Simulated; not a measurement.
Wanted: the native input for a run.

- Task: band structure
- Functional: revPBE
- Potentials or basis: all-electron LAPW, scalar-relativistic
- Cutoff: 330 eV (chosen from the basis error)
- Basis error allowed: 0.001 eV/atom
- k mesh: 10 × 10 × 10
- Occupations: fermi-dirac, width 0.05 eV
- Spin: no spin polarisation

TaC:

```
Ta C
1.0
     0.00000    2.22300    2.22300
     2.22300    0.00000    2.22300
     2.22300    2.22300    0.00000
Ta C
1 1
Direct
  0.00000 0.00000 0.00000
  0.50000 0.50000 0.50000
```

The input as run:

input.yaml

```yaml
crystal:
  lattice:
    - [0.0, 2.223, 2.223]
    - [2.223, 0.0, 2.223]
    - [2.223, 2.223, 0.0]
  atoms:
    - { symbol: Ta, position: [0.0, 0.0, 0.0] }
    - { symbol: C, position: [0.5, 0.5, 0.5] }
kpoints:
  mp_grid: { grid: [10, 10, 10] }
  band_path:
    path:
      - [0.0, 0.0, 0.0]
      - [0.5, 0.0, 0.5]
      - [0.5, 0.25, 0.75]
      - [0.375, 0.375, 0.75]
      - [0.0, 0.0, 0.0]
      - [0.5, 0.5, 0.5]
      - [0.625, 0.25, 0.625]
      - [0.5, 0.25, 0.75]
    npoints: 8
scf:
  occupations: { method: fermi_dirac, width: 0.05 }
hamiltonian:
  xc: revpbe
  pseudopotentials: { kind: all_electron, lapw: { basis_error: 0.001 } }
output:
  forces: true
  stress: true
  eigenvalues: true
```

Potentials or basis: all-electron LAPW, scalar-relativistic.

Launch:

```console
$ dft run input.yaml --threads 1 --pin off --max-ram 3072MiB --backend cpu --events-out ev --progress --plain --runs-dir out
```

It gave:

The pressure is 9.7 GPa and the band gap along the path is none (metal or under the smearing width).

Caveat: spin-orbit coupling is left out, which moves the levels of the heavy elements.

Wall time 16 s on 1 thread of Arm Neoverse V1, with other jobs on the host, peak memory 0.32 GiB.
